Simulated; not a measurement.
Crystal: PtS2.

```
Pt S
1.0
     3.54320    0.00000    0.00000
    -1.77160    3.06850    0.00000
     0.00000    0.00000    5.03880
Pt S
1 2
Direct
  0.00000 0.00000 0.00000
  0.66667 0.33333 0.77300
  0.33333 0.66667 0.22700
```

```yaml
Program: an electronic-structure code
Task: relaxation of cell and atoms
Functional: PBE
Potentials_or_basis: built-in PAW
Cutoff: "420 eV (not typed: the program's choice for these potentials)"
k_mesh: 9 × 9 × 5
Occupations: fermi-dirac, width 0.05 eV
Spin: no spin polarisation
```

At the start: volume 18.26 Å³/atom.

**Question.** Where does the relaxation end?

**Answer.** It ends after 18 steps and the volume is 23.99 Å³/atom (+31.4 %); space group P-3m1 (No. 164, to 0.05 Å).

Step by step:
| step | energy change (eV) | largest force (eV/Å) | volume (Å³) |
| --- | --- | --- | --- |
| 1 | 0.0000 | 1.2565 | 54.78 |
| 2 | -0.1661 | 0.0658 | 59.59 |
| 3 | -0.1766 | 0.0429 | 60.76 |
| 4 | -0.1848 | 0.0830 | 63.20 |
| 5 | -0.1853 | 0.0256 | 63.54 |
| 6 | -0.1856 | 0.0005 | 63.61 |
| 7 | -0.1925 | 0.0030 | 63.61 |
| 8 | -0.1958 | 0.0027 | 64.93 |
| 9 | -0.1994 | 0.0304 | 67.47 |
| 10 | -0.1999 | 0.0049 | 68.50 |
| 11 | -0.1998 | 0.0114 | 69.36 |
| 12 | -0.1998 | 0.0017 | 69.23 |
| 13 | -0.2015 | 0.0025 | 69.23 |
| 14 | -0.2018 | 0.0024 | 70.06 |
| 15 | -0.2018 | 0.0145 | 71.70 |
| 16 | -0.2018 | 0.0003 | 71.77 |
| 17 | -0.2017 | 0.0003 | 71.97 |
| 18 | -0.2022 | 0.0001 | 71.97 |

Final structure:
```
Pt S
1.0
     3.57676    0.00000    0.00000
    -1.78838    3.09757    0.00000
     0.00000    0.00000    6.49561
Pt S
1 2
Cartesian
  0.0000 0.0000 0.0000
  1.7884 1.0325 5.2681
  0.0000 2.0650 1.2275
```

Caveat: the volume moved by over 15 %; the plane-wave basis is chosen anew once the cell has moved, so the energies of steps on either side of that aren't comparable; this functional lacks dispersion, which binds the layers, so the pressure and a relaxed spacing across them are unreliable, and here the layers came unbound.

The PBE cell relaxation behind this (3 atoms in its input) took 37 s of wall time on 2 threads of Arm Neoverse V1, with a peak memory of 0.37 GiB. The command was `dft run input.yaml --threads 2 --pin off --max-ram 5632MiB --backend cpu --events-out ev --progress --plain --runs-dir out`. The host was shared, and the program was a development build.
